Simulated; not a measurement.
**WC: a single-point run**

Aim: a sound single-point run of WC. The structure is shown as the input types it.

Method: DFT, PBE, PAW with the program's default frozen-core files, scalar-relativistic.

2 further runs of the same task are left out: 2 that didn't finish. Runs told in other sessions of the task aren't counted.

### Step 1. The system as given

It takes space group Pm (No. 6, monoclinic). Conventional cell: a = 2.882 Å, b = 2.829 Å, c = 2.901 Å, α = 90.00°, β = 119.35°, γ = 90.00°. W (site symmetry m) is surrounded by 6 C at 2.18 to 2.20 Å. C (site symmetry m) is surrounded by 6 W at 2.18 to 2.20 Å.

Cell or atoms stand a little off a more symmetric structure (P-6m2 at a tolerance of 0.3 Å), so results at this geometry aren't those of that ideal crystal.

As a file:

```cif
data_structure
_symmetry_space_group_name_H-M 'Pm'
_symmetry_Int_Tables_number 6
_cell_length_a 2.8817
_cell_length_b 2.8290
_cell_length_c 2.9006
_cell_angle_alpha 90.000
_cell_angle_beta 119.354
_cell_angle_gamma 90.000
_cell_volume 20.61
loop_
_atom_site_label
_atom_site_type_symbol
_atom_site_symmetry_multiplicity
_atom_site_Wyckoff_symbol
_atom_site_fract_x
_atom_site_fract_y
_atom_site_fract_z
_atom_site_occupancy
W1 W 1 a 0.00000 0.00000 0.00000 1
C1 C 1 b 0.66667 0.50000 0.33333 1
```

### Step 2. Input and run

The input, input.yaml:

```yaml
crystal:
  lattice:
    - [2.900501436, 0.0217537608, 0.0]
    - [-1.4314114086, 2.5010310469, 0.0]
    - [0.0, 0.0, 2.829]
  atoms:
    - { symbol: W, position: [0.0, 0.0, 0.0] }
    - { symbol: C, position: [0.6666666667, 0.3333333333, 0.5] }
kpoints:
  mp_grid: { grid: [1, 1, 1] }
scf:
  occupations: { method: fermi_dirac, width: 0.05 }
  max_iter: 100
hamiltonian:
  xc: pbe
  pseudopotentials: { kind: paw }
output:
  forces: true
  stress: true
  eigenvalues: true
  efg: { contact_densities: true }
```

The run is started by

```console
$ dft run input.yaml --threads 1 --pin off --max-ram 2048MiB --backend cpu --events-out ev --progress --plain --runs-dir out
```

Q: Will this input give a usable result? If not, why, and what should change?

The run converged and reported no error, with warnings (gradients without spin orbit). It gives a pressure of 18 GPa, which is large; a structure far from rest gives such values too, whatever the setting.

Look at the input: kpoints.mp_grid.grid is [1, 1, 1]. One k-point can't sample the Brillouin zone of so small a cell.

Run again and compare: set kpoints.mp_grid.grid to [13, 13, 12].

Timing: of two timed runs behind this (inputs of 2 atoms), the shorter took 1.8 s of wall time and the longer 13 s, on one thread of Arm Neoverse V2. The hosts were shared with other jobs. The program was a development build.
